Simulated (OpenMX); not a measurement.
Crystal: ZrH2.

```xyz
3
Lattice="0.0000 2.4092 2.4092 2.4092 0.0000 2.4092 2.4092 2.4092 0.0000" Properties=species:S:1:pos:R:3 pbc="T T T"
Zr    0.0000    0.0000    0.0000
H     1.2046    1.2046    1.2046
H     3.6138    3.6138    3.6138
```

The cell is a database's computed one.

| Quantity | Value |
| --- | --- |
| Program | OpenMX 3.8.5 |
| Task | single point |
| Functional | PBE |
| Potentials or basis | OpenMX 2013 PBE set, Zr7.0-s3p2d2, H6.0-s2p1, grid cutoff 400 Ry |
| k mesh | 11 × 11 × 11 |
| Occupations | fermi-dirac, width 0.05 eV |
| Spin | no spin polarisation |

On this cell: pressure 0.4 GPa; largest force zero by symmetry; band gap on the k mesh none (metal or under the smearing width).

The same run follows on a disturbed copy (atoms moved at random, drawn with an rms of 0.05 Å):

```
CELL_PARAMETERS angstrom
0.00000 2.40923 2.40923
2.40923 0.00000 2.40923
2.40923 2.40923 0.00000
ATOMIC_POSITIONS crystal
Zr 0.00908 0.98906 0.99381
H 0.24951 0.25506 0.25032
H 0.75775 0.74957 0.73269
```

**Question.** What does the disturbed cell give?

**Answer.** The energy (extrapolated to zero smearing) moves by +3.4 meV/atom; pressure 0.5 GPa; largest force 0.301 eV/Å; band gap on the k mesh none (metal or under the smearing width).

Forces in eV/Å, atoms in the order of the input:
```
Zr   0.200 -0.162  0.156
H   -0.250  0.030 -0.058
H    0.052  0.131 -0.097
```

Caveats: the basis of atomic orbitals isn't converged, which shifts pressures, moduli and gaps.

Cost: of two timed runs behind this (PBE single point; inputs of 3 atoms), the shorter needed 70 s of wall time and the longer 73 s, on one thread of Arm Neoverse V2. Launch command: `openmx ZrH2.dat -nt 1 > ZrH2.std`. The hosts were shared with other jobs, which can slow a run.
